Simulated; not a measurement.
**MoPt under changes of volume**

One of the cells (15.605 Å³/atom); the others are scaled copies at fixed shape and fractional positions:

```
Pt Mo
1.0
     2.82147    0.00000    0.00000
    -1.41074    2.44347    0.00000
     0.00000    0.00000    4.52709
Pt Mo
1 1
Direct
  0.33333 0.66667 0.50000
  0.66667 0.33333 0.00000
```

The cell comes from a database or a generator and needn't be the stable form of this composition.

* Program: an electronic-structure code
* Functional: PBE0
* Potentials or basis: built-in PAW
* Cutoff: 420 eV (not typed: the program's choice for these potentials)
* k mesh: 6 × 6 × 4
* Occupations: fermi-dirac, width 0.05 eV
* Spin: no spin polarisation

| volume (Å³/atom) | energy over the lowest point (meV/atom) | pressure (GPa) |
| --- | --- | --- |
| 14.669 | 9.10 | 8.1 |
| 14.981 | 0.00 | 1.3 |
| 15.293 | 3.37 | -4.7 |
| 15.605 | ? | ? |
| 15.917 | 42.09 | -14.8 |
| 16.230 | 75.05 | -19.0 |
| 16.542 | 115.70 | -22.7 |

Problem. What does the run at 15.605 Å³/atom give?

Solution. Energy over the lowest point 17.82 meV/atom; pressure -10.0 GPa.

Worked out: A Birch-Murnaghan fit of order 3 (a polynomial in V^(-2/3)) to the other rows has its minimum at 15.05 Å³/atom with B0 = V·E''(V) = 301 GPa and B' = 4.9 at fixed shape and positions, which overstates the stiffness. It gives 17.82 meV/atom at 15.605 Å³/atom, against the run's 17.82, and -dE/dV = -10.0 GPa, against -10.0.

Energies are extrapolated to zero smearing.

Caveats: all runs use coarse meshes; the PAW data sets come from PBE, with cores solved anew for the run's functional, which leaves a small shift of forces and pressure; the thresholds are loose for stress.

Cost: 7 timed runs behind this (PBE0 single point; inputs of 2 atoms) took 23 to 29 s of wall time each (median 27 s), on 2 threads of Intel Xeon at 2.7 GHz. Launch command: `dft run input.yaml --threads 2 --pin off --max-ram 5632MiB --backend cpu --events-out ev --progress --plain --runs-dir out`. The hosts were shared, and the program was a development build.
